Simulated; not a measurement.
Input and command of a calculation (plane waves; scalar-relativistic PAW potentials unless the input names others):

```yaml
crystal:
  lattice:
    - [3.5997000003, 0.0, 0.0]
    - [-1.7998500001, 3.1174316463, 0.0]
    - [0.0, 0.0, 4.6327958207]
  atoms:
    - { symbol: Ca, position: [0.0, 0.0, 0.0] }
    - { symbol: H, position: [0.3333332238, 0.6666667762, 0.5472465464] }
    - { symbol: H, position: [0.6666667762, 0.3333332238, 0.4527534536] }
    - { symbol: O, position: [0.3333333232, 0.6666666768, 0.7568056087] }
    - { symbol: O, position: [0.6666666768, 0.3333333232, 0.2431943913] }
basis:
  ecutwfc: 420
kpoints:
  mp_grid: { grid: [6, 6, 6] }
hamiltonian:
  xc: pbe
  dispersion: d3bj
scf:
  occupations: { method: gaussian, width: 0.02 }
  NELM: 60
  max_iter: 50
output:
  forces: true
  eigenvalues: true
  stress: true
```

```bash
dft run input.yaml --threads 1 --pin off --max-ram 2560MiB --backend cpu --events-out ev --progress --plain --runs-dir out
```

Question: What will the program do with this input?

Answer: The program refuses it, because of a keyword of another program (scf.NELM: not typed → 60). Without that key it is accepted.

Abridged log:
```
Error: YAML parse error: error: line 21 column 3: unknown field `NELM`, expected one of max_iter, algorithm, n_extra_bands, self_checks, convergence, lower_state_search, omitted_lower_state_checks, lower_solution_reach, mixing, occupations, eigensolver, initial_density, exx
  --> <input>:21:3
   |
19 | scf:
20 |   occupations: { method: gaussian, width: 0.02 }
21 |   NELM: 60
   |   ^ unknown field `NELM`, expected one of max_iter, algorithm, n_extra_bands, self_checks, convergence, lower_state_search, omitted_lower_state_checks, lower_solution_reach, mixing, occupations, eigensolver, initial_density, exx
22 |   max_iter: 50
23 | output:
   |
```